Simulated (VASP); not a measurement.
# TaS2 (R3m) in VASP: further runs

One crystal, TaS2, is run at these levels: PBEsol; tasks: optical spectrum, density of states, electric field gradients.

All numbers are computed with VASP 6.6.1; they aren't measurements. Logs are shortened: lines on timing, memory, paths and dates and some standing lists are left out, and cuts for length are marked.

### Step 1. The structure

The structure is trigonal, space group R3m (No. 160). The conventional cell has a = 3.338 Å, b = 3.338 Å, c = 18.985 Å, α = 90.00°, β = 90.00°, γ = 120.00°. Ta (site symmetry 3m) has 6 S at 2.47 Å as nearest neighbours. Around S (site symmetry 3m) lie 3 Ta at 2.47 Å. Around S (site symmetry 3m) lie 3 Ta at 2.47 Å.

Measurements of this composition are mostly on another form, of space group No. 194.

### Step 2. Optical spectrum, PBEsol

Input file INCAR:

```
  PREC = Accurate
  ENCUT = 520
  EDIFF = 1E-6
  ISMEAR = 0
  SIGMA = 0.02
  LREAL = False
  LASPH = True
  NELM = 60
  ALGO = Normal
  ISIF = 2
  LWAVE = False
  LCHARG = False
  GGA = PS
  LOPTICS = True
  NBANDS = 44
  NEDOS = 1000
  CSHIFT = 0.1
```

Input file KPOINTS:

```
regular mesh
0
Gamma
  9 9 9
```

Input file POSCAR:

```
TaS2
1.0
    1.6688130158      0.9634896439      6.3284135830
   -1.6688130158      0.9634896439      6.3284135830
    0.0000000000     -1.9269792878      6.3284135830
Ta S
1 2
Direct
    0.1667489900      0.1667489900      0.1667489900
    0.4184459300      0.4184459300      0.4184459300
    0.5818050800      0.5818050800      0.5818050800
```

Potentials or basis: VASP PAW PBE potentials, release 64 (Ta_pv, S).

On the command line:

```
$ cat potpaw_PBE.64/Ta_pv/POTCAR potpaw_PBE.64/S/POTCAR > POTCAR
$ mpirun -np 1 vasp_std > vasp.out
```

OUTCAR:

```text
PREC = Accurate
   ENCUT = 520
   EDIFF = 1E-6
   ISMEAR = 0
   LREAL = False
   LASPH = True
   NELM = 60
   ISIF = 2
   GGA = PS

 ion  position               nearest neighbor table
   1  0.167  0.167  0.167-   2 2.47   2 2.47   2 2.47   3 2.47   3 2.47   3 2.47
   2  0.418  0.418  0.418-   1 2.47   1 2.47   1 2.47
   3  0.582  0.582  0.582-   1 2.47   1 2.47   1 2.47

  LATTYP: Found a trigonal (rhomboedric) cell.
 ALAT       =     6.6152904436
 COS(alpha) =     0.8727237066

  Lattice vectors:

 A1 = (   1.6688130158,   0.9634896439,   6.3284135830)
 A2 = (  -1.6688130158,   0.9634896439,   6.3284135830)
 A3 = (   0.0000000000,  -1.9269792878,   6.3284135830)

Analysis of symmetry for initial positions (statically):
=====================================================================
 Subroutine PRICEL returns:
 Original cell was already a primitive cell.

 Routine SETGRP: Setting up the symmetry group for a
 trigonal (rhombohedral) supercell.

 Subroutine GETGRP returns: Found  6 space group operations
 (whereof  6 operations were pure point group operations)
 out of a pool of 12 trial point group operations.

The static configuration has the point symmetry C_3v.

Analysis of symmetry for dynamics (positions and initial velocities):
=====================================================================
 Subroutine PRICEL returns:
 Original cell was already a primitive cell.

 Routine SETGRP: Setting up the symmetry group for a
 trigonal (rhombohedral) supercell.

 Subroutine GETGRP returns: Found  6 space group operations
[... 796 lines left out ...]
  Total       -1.3509406     -1.3509406     -0.3871426      0.0000000      0.0000000      0.0000000
  in kB      -35.4524292    -35.4524292    -10.1596968      0.0000000      0.0000000      0.0000000
  external PRESSURE =     -27.0215184 kB  Pullay stress =       0.0000000 kB

 VOLUME and BASIS-vectors are now :
 -----------------------------------------------------------------------------
  energy-cutoff  :      520.00
  volume of cell :       61.05
      direct lattice vectors                 reciprocal lattice vectors
     1.668813016  0.963489644  6.328413583     0.299614154  0.172982312  0.052672495
    -1.668813016  0.963489644  6.328413583    -0.299614154  0.172982312  0.052672495
     0.000000000 -1.926979288  6.328413583     0.000000000 -0.345964625  0.052672495

 POSITION                                       TOTAL-FORCE (eV/Angst)
 -----------------------------------------------------------------------------------
      0.00000      0.00000      3.16577         0.000000      0.000000      0.000671
      0.00000      0.00000      7.94430         0.000000     -0.000000      0.055980
      0.00000      0.00000     11.04571         0.000000      0.000000     -0.056651
 -----------------------------------------------------------------------------------
    total drift:                                0.000000      0.000000     -0.000099

  FREE ENERGIE OF THE ION-ELECTRON SYSTEM (eV)
  ---------------------------------------------------
  free  energy   TOTEN  =       -24.6240036019 eV

  energy  without entropy=      -24.6233101692  energy(sigma->0) =      -24.62365689

 electrical conductivity sigma (Mega S m-1) (frequency dependency in vasprun.xml)
  --------------------------------------------------------------------------------------
       0.018       0.000       0.000
       0.000       0.018       0.000
       0.000      -0.000       0.000

  frequency dependent IMAGINARY DIELECTRIC FUNCTION (independent particle, no local field effects) density-density
     E(ev)      X         Y         Z        XY        YZ        ZX
  --------------------------------------------------------------------------------------------------------------
     0.00000     0.00000     0.00000     0.00000     0.00000     0.00000     0.00000
     0.79237     0.20381     0.20381     4.34488    -0.00000    -0.00000     0.00000
     1.58474     0.63163     0.63163     3.51460     0.00000    -0.00000    -0.00000
     2.37710     1.71451     1.71451     0.80141     0.00000    -0.00000    -0.00000
     3.16947     8.22840     8.22840     1.86553    -0.00000    -0.00000    -0.00000
     3.96184    10.76334    10.76334     3.09550     0.00000     0.00000    -0.00000
[... 92 lines left out ...]
    77.65208     0.00031     0.00031     0.00031     0.00000    -0.00000     0.00000
    78.44445     0.00030     0.00030     0.00030     0.00000    -0.00000     0.00000

  frequency dependent      REAL DIELECTRIC FUNCTION (independent particle, no local field effects) density-density
     E(ev)        X           Y           Z          XY          YZ          ZX
  --------------------------------------------------------------------------------------------------------------
     0.00000     9.62592     9.62592    11.65453    -0.00000    -0.00000     0.00000
     0.79237    10.06110    10.06110    15.74740    -0.00000    -0.00000     0.00000
     1.58474    11.31048    11.31048     5.34608    -0.00000    -0.00000    -0.00000
     2.37710    12.12145    12.12145     7.29800    -0.00000     0.00000     0.00000
     3.16947    12.73819    12.73819     9.64971    -0.00000     0.00000     0.00000
     3.96184     7.17068     7.17068     9.70930     0.00000     0.00000     0.00000
[... 92 lines left out ...]
    77.65208     0.90124     0.90124     0.89889    -0.00000    -0.00000    -0.00000
    78.44445     0.90363     0.90363     0.90132    -0.00000    -0.00000    -0.00000

  frequency dependent IMAGINARY DIELECTRIC FUNCTION (independent particle, no local field effects) current-current
     E(ev)      X         Y         Z        XY        YZ        ZX
  --------------------------------------------------------------------------------------------------------------
     0.00000    21.77089    21.77089    26.90183     0.00000     0.00000     0.00000
     0.79237     2.48896     2.48896     8.04556    -0.00000     0.00000    -0.00000
     1.58474     1.92790     1.92790     4.04322    -0.00000     0.00000     0.00000
     2.37710     2.64659     2.64659     1.33195    -0.00000     0.00000     0.00000
     3.16947     8.96641     8.96641     2.41618     0.00000     0.00000     0.00000
     3.96184    11.06874    11.06874     3.53282    -0.00000    -0.00000     0.00000
[... 92 lines left out ...]
    77.65208     0.00005     0.00005     0.00005    -0.00000    -0.00000     0.00000
    78.44445     0.00005     0.00005     0.00005    -0.00000    -0.00000     0.00000

  frequency dependent      REAL DIELECTRIC FUNCTION (independent particle, no local field effects) current-current
     E(ev)        X           Y           Z          XY          YZ          ZX
  --------------------------------------------------------------------------------------------------------------
     0.00000     9.59770     9.59770    11.47787     0.00000     0.00000    -0.00000
     0.79237    10.00045    10.00045    14.57092     0.00000    -0.00000    -0.00000
     1.58474    11.22013    11.22013     4.95561    -0.00000     0.00000     0.00000
     2.37710    11.97824    11.97824     7.24591    -0.00000     0.00000     0.00000
     3.16947    12.20739    12.20739     9.53416     0.00000    -0.00000     0.00000
     3.96184     6.62709     6.62709     9.55374     0.00000    -0.00000    -0.00000
[... 92 lines left out ...]
    77.65208     0.90126     0.90126     0.89891     0.00000    -0.00000    -0.00000
    78.44445     0.90365     0.90365     0.90134     0.00000    -0.00000    -0.00000
```

OSZICAR:

```text
N       E                     dE             d eps       ncg     rms          rms(c)
DAV:   1     0.172346369300E+03    0.17235E+03   -0.92863E+03  7488   0.471E+02
DAV:   2    -0.160449941809E+02   -0.18839E+03   -0.17701E+03  8628   0.164E+02
DAV:   3    -0.260335001433E+02   -0.99885E+01   -0.98386E+01  9356   0.366E+01
DAV:   4    -0.261100190661E+02   -0.76519E-01   -0.76484E-01  8708   0.317E+00
DAV:   5    -0.261106250905E+02   -0.60602E-03   -0.60601E-03  8756   0.295E-01    0.193E+01
DAV:   6    -0.247666691625E+02    0.13440E+01   -0.30994E+00  8768   0.576E+00    0.975E+00
DAV:   7    -0.246447877065E+02    0.12188E+00   -0.32353E-01  8036   0.189E+00    0.441E+00
DAV:   8    -0.246271963010E+02    0.17591E-01   -0.10904E-01  8708   0.105E+00    0.546E-01
DAV:   9    -0.246239542185E+02    0.32421E-02   -0.91413E-03  8380   0.383E-01    0.250E-01
DAV:  10    -0.246239756967E+02   -0.21478E-04   -0.13122E-03  8768   0.104E-01    0.130E-01
DAV:  11    -0.246239805333E+02   -0.48366E-05   -0.85406E-05  8616   0.313E-02    0.509E-02
DAV:  12    -0.246240052974E+02   -0.24764E-04   -0.30730E-05  8292   0.184E-02    0.173E-02
DAV:  13    -0.246240030560E+02    0.22414E-05   -0.51735E-06  9020   0.806E-03    0.459E-03
DAV:  14    -0.246240036019E+02   -0.54593E-06   -0.64230E-07  8020   0.228E-03
   1 F= -.24624004E+02 E0= -.24623657E+02  d E =-.693433E-03
 imaginary and real dielectric function
```

Run time: 4.4 min. Hardware: 1 thread of Intel Xeon 6975P-C (Granite Rapids), shared host; peak memory 0.48 GiB.

Results:

| Quantity | Value |
| --- | --- |
| Free energy | -24.6240 eV |
| Pressure | -2.7 GPa |
| Largest force | 0.057 eV/Å |
| Band gap on the k mesh | none (metal or under the smearing width) |

Forces in eV/Å, atoms in the order of the input:
```
Ta   0.000  0.000  0.001
S    0.000  0.000  0.056
S    0.000  0.000 -0.057
```

Levels at points of the mesh, in eV from the Fermi level:
```csv
k point,band 9,band 10,band 11,band 12,band 13,band 14
"(0.00, 0.00, 0.00)",-1.29,-1.29,-0.42,0.77,3.27,3.27
```

Dielectric function (mean over the directions given):
| energy (eV) | real part | imaginary part |
| --- | --- | --- |
| 0.32 | 10.48 | 0.13 |
| 1.35 | 8.55 | 2.17 |
| 2.38 | 10.51 | 1.41 |
| 3.41 | 11.36 | 7.65 |
| 4.44 | 8.40 | 6.61 |
| 5.47 | 3.84 | 9.83 |
| 6.50 | 1.51 | 8.62 |
| 7.53 | -0.61 | 7.12 |
| 8.56 | -1.34 | 6.75 |
| 9.59 | -2.36 | 4.99 |
| 10.62 | -1.37 | 3.74 |
| 11.65 | -1.20 | 2.83 |
| 12.68 | -1.56 | 2.63 |
| 13.71 | -1.30 | 1.99 |
| 14.74 | -1.26 | 1.33 |
| 15.77 | -0.97 | 1.07 |
| 16.80 | -0.82 | 0.68 |
| 17.83 | -0.56 | 0.61 |
| 18.86 | -0.33 | 0.34 |
| 19.97 | -0.14 | 0.22 |

Caveat: spectra need much finer meshes, so this one isn't converged; independent-particle spectra lack excitons; the intraband (Drude) part of a metal's response may be missing; the PAW data sets were made with another functional, which shifts forces and pressure a little.

(Continued in part 2 of 2.)
